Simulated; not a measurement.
Input of a run:

File input.yaml:

```yaml
crystal:
  lattice:
    - [3.192, 0.0, 0.0]
    - [0.0, 3.192, 0.0]
    - [0.0, 0.0, 3.192]
  atoms:
    - { symbol: Pt, position: [0.0, 0.0, 0.0] }
    - { symbol: Ti, position: [0.5, 0.5, 0.5] }
hamiltonian:
  xc: pbesol
  pseudopotentials: { kind: paw }
kpoints:
  mp_grid: { grid: [6, 6, 6] }
scf:
  occupations: { method: fermi_dirac, width: 0.05 }
output:
  forces: true
  stress: true
elastic:
  mode: relaxed_ion
  stencil: two_point
```

Potentials or basis: built-in PAW.

Run with:

```console
$ dft run input.yaml --threads 2 --pin off --max-ram 5632MiB --backend cpu --events-out ev --progress --plain --runs-dir out
```

Estimate the elastic constants C11, C12, C44.

126, 176, 28 GPa.

Predict the Voigt bulk modulus.

159 GPa.

Predict the band gap on the k mesh.

none (metal or under the smearing width).

Estimate the pressure.

-9.4 GPa.

Elastic tensor in Voigt notation (GPa, in the Cartesian axes of the cell as first typed):
```
126 176 176   0   0   0
176 126 176   0   0   0
176 176 126   0   0   0
  0   0   0  28   0   0
  0   0   0   0  28   0
  0   0   0   0   0  28
```

Caveat: the cell is more than 3 GPa from zero pressure, which shifts response properties; the elastic tensor has a negative eigenvalue, so either the cell is unstable as it stands or the mesh is too thin; the PAW data sets come from PBE, with cores solved anew for the run's functional, which leaves a small shift of forces and pressure. Spin-orbit coupling is left out, which matters for the levels of Pt.

Time and hardware: the PBEsol elastic-constant run behind this (2 atoms in its input) took 14 s (wall time) on 2 threads of Intel Xeon at 2.5 GHz (Skylake/Cascade Lake), with a peak memory of 0.37 GiB. The host was shared with other jobs. The program was a development build.
